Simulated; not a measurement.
The following input was run with an electronic-structure code.

```yaml
crystal:
  lattice:
    - [0.022794455, 2.93749273, 2.9444637]
    - [2.859362345, -0.034392175, 3.00165033]
    - [2.91306349, 3.048380505, -0.08809332]
  atoms:
    - { symbol: Li, position: [0.0140265845, 0.0008996596, 0.0027994813] }
    - { symbol: Li, position: [0.2369557465, 0.2495963689, 0.2518009402] }
    - { symbol: Ga, position: [0.5082460691, 0.4908137462, 0.507053007] }
    - { symbol: Ga, position: [0.7407715999, 0.7586902253, 0.7383465716] }
basis:
  ecutwfc: 420
kpoints:
  mp_grid: { grid: [12, 10, 10] }
hamiltonian:
  xc: pbe
scf:
  occupations: { method: gaussian, width: 0.1 }
output:
  forces: true
  stress: true
  eigenvalues: true
```

Launched with
```bash
dft run input.yaml --threads 1 --pin off --max-ram 1331MiB --backend cpu --events-out ev --progress --plain --runs-dir out
```

The calculation used an electronic-structure code, DFT PBE, scalar-relativistic, plane waves, PAW.

Part of what the program printed, abridged:

```
Pseudopotentials: kind: paw
Pseudopotential: Li, paw, valence charge 3, recommended cutoff 420 eV (normal)
Pseudopotential: Ga, paw, valence charge 13, recommended cutoff 420 eV (normal)
Functional definition: PBE
Crystal: 4 atoms, lattice volume = 52.177 Å³
Basis set: ecut = 420 eV, 999 PW (Γ), exchange–correlation on 60×60×60 points (8 copies of the dense FFT grid, shifted against one another)
Bands: 20, of which v1, the nominal top of the filled ones, is band 16 counted from 1 (15 counted from 0)
Symmetry: 1 space group operations
Space group: P1 (ITA 1), of the structure as read, at distance tolerance 3.7e-5 Å
k-points: 604 of 1200 (time reversal used)
Initial density: superposition of atomic densities (neutral atoms: chi_scale 0, normalization atom), corrected by the library's trained network
Initial wavefunctions: pseudopotential atomic-orbital guess
Functional: x = pbe(κ = 0.804, μ = 0.21951497), c = pbe(β = 0.06672455)
SCF iter   1: F=—  HF=-7976.386253 eV  |F-HF|=—  |Δ(HF+E_count)|=         —  Δρ=1.84e-3  dr2=1.30e-3  ethr=1.77e-3  ⟨swp⟩=5.2  Hψ=50956  notcnv=0
SCF iter   2: F=—  HF=-7976.385289 eV  |F-HF|=—  |Δ(HF+E_count)|=   9.64e-4  Δρ=1.62e-3  dr2=6.87e-4  ethr=4.07e-6  ⟨swp⟩=2.0  Hψ=24199  notcnv=0
SCF iter   3: F=—  HF=-7976.385246 eV  |F-HF|=—  |Δ(HF+E_count)|=   4.26e-5  Δρ=7.12e-4  dr2=2.25e-4  ethr=2.15e-6  ⟨swp⟩=2.0  Hψ=18117  notcnv=0
SCF iter   4: F=—  HF=-7976.385223 eV  |F-HF|=—  |Δ(HF+E_count)|=   2.32e-5  Δρ=2.65e-4  dr2=1.96e-5  ethr=7.03e-7  ⟨swp⟩=2.0  Hψ=14275  notcnv=0
SCF iter   5: F=—  HF=-7976.385215 eV  |F-HF|=—  |Δ(HF+E_count)|=   7.53e-6  Δρ=4.71e-5  dr2=2.23e-6  ethr=6.12e-8  ⟨swp⟩=2.0  Hψ=18984  notcnv=0
SCF iter   6: F=—  HF=-7976.385215 eV  |F-HF|=—  |Δ(HF+E_count)|=   5.69e-7  Δρ=1.66e-5  dr2=1.22e-7  ethr=6.97e-9  ⟨swp⟩=2.0  Hψ=14602  notcnv=0
SCF iter   7: F=-7976.385215 eV  HF=-7976.385215 eV  |F-HF|=2.83e-8  |Δ(HF+E_count)|=   2.47e-9  Δρ=7.10e-6  dr2=1.90e-8  ethr=3.13e-10  ⟨swp⟩=4.0  Hψ=37845  notcnv=0
SCF 1 converged in 7 iterations: F = -7976.385215 eV  dr2 = 1.90e-8
SCF converged after 7 iterations
Free energy (F): -7976.385215 eV
Harris-Foulkes:  -7976.385215 eV  (|F-HF|=2.83e-8)
Internal energy: -7976.383057 eV  (E = F + TS)
E sigma→0 (E₀):  -7976.384136 eV
Entropy (-TS):   -0.002158 eV (-0.539 meV/atom)
Fermi energy:    9.744314 eV
--- Per-component energies (eV) ---
  E_band       = -227.467705
  E_kinetic    = 281.690264
  E_local      = -4052.506169  (includes V_loc(G=0)·N_el)
  E_nonlocal   = 778.472682
  E_hartree    = 1876.380238
  E_xc         = -163.701910
  E_vxc        = -149.057136  (∫ρ·V_xc dr)
  E_paw        = -4014.515689  (= ΣΔE_a)
  E_vpaw       = -838.837000  (= ΣTr[D̂ρ^β])
  E_aug_tail   = -0.000198  (compensation charges beyond the density's cutoff)
  E_ewald      = -2682.202274
  E_smearing   = -0.002158  (= −TS)
--- Forces (eV/Å), atoms counted from 1 ---
  atom   1  Li     0.01190054    -0.32674158    -0.25370518
  atom   2  Li    -0.06844720     0.26801129     0.23665048
  atom   3  Ga     0.03465839    -0.67109229    -0.20717449
  atom   4  Ga     0.02188833     0.72982247     0.22422760
--- Stress (GPa, compression-positive) ---
       11.912235      -2.340155       0.145243
       -2.340155       9.693942       3.392331
        0.145243       3.392331       9.898246
  P = ⅓ Tr σ = 10.5015 GPa (105.015 kbar)
--- Band table (eV; the first three rows and the last of 604) ---
  k-point 0: bands = ["-37.4655", "-37.3825", "-5.9730", "-5.9587", "-5.9211", "-5.9049", "-5.8890", "-5.6601", "-5.6059", "-5.5940", "-5.5481", "-5.5409", "-1.3985", "10.0471", "10.1387", "10.2695", "10.7364", "10.9269", "11.3856", "11.6581"]
  k-point 1: bands = ["-37.4642", "-37.3837", "-5.9777", "-5.9633", "-5.9127", "-5.9017", "-5.8826", "-5.6643", "-5.6073", "-5.5961", "-5.5469", "-5.5395", "-1.3032", "8.2517", "9.7523", "10.1097", "11.2657", "11.4316", "11.7612", "12.6998"]
  k-point 2: bands = ["-37.4608", "-37.3869", "-5.9854", "-5.9698", "-5.8980", "-5.8946", "-5.8693", "-5.6752", "-5.6093", "-5.5987", "-5.5457", "-5.5367", "-1.0239", "6.4364", "9.3435", "9.5610", "11.0146", "11.6880", "12.0891", "13.7522"]
  k-point 603: bands = ["-37.4328", "-37.4144", "-6.0007", "-5.9793", "-5.9418", "-5.8659", "-5.8315", "-5.6493", "-5.6338", "-5.5909", "-5.5444", "-5.5052", "0.6354", "2.8647", "8.3648", "8.8333", "9.6852", "10.4896", "11.3319", "15.4133"]
```

The run converged.

Time and hardware: the PBE single point behind this (4 atoms in its input) took 19 s of wall time on one thread (processor not recorded). The program was a development build.
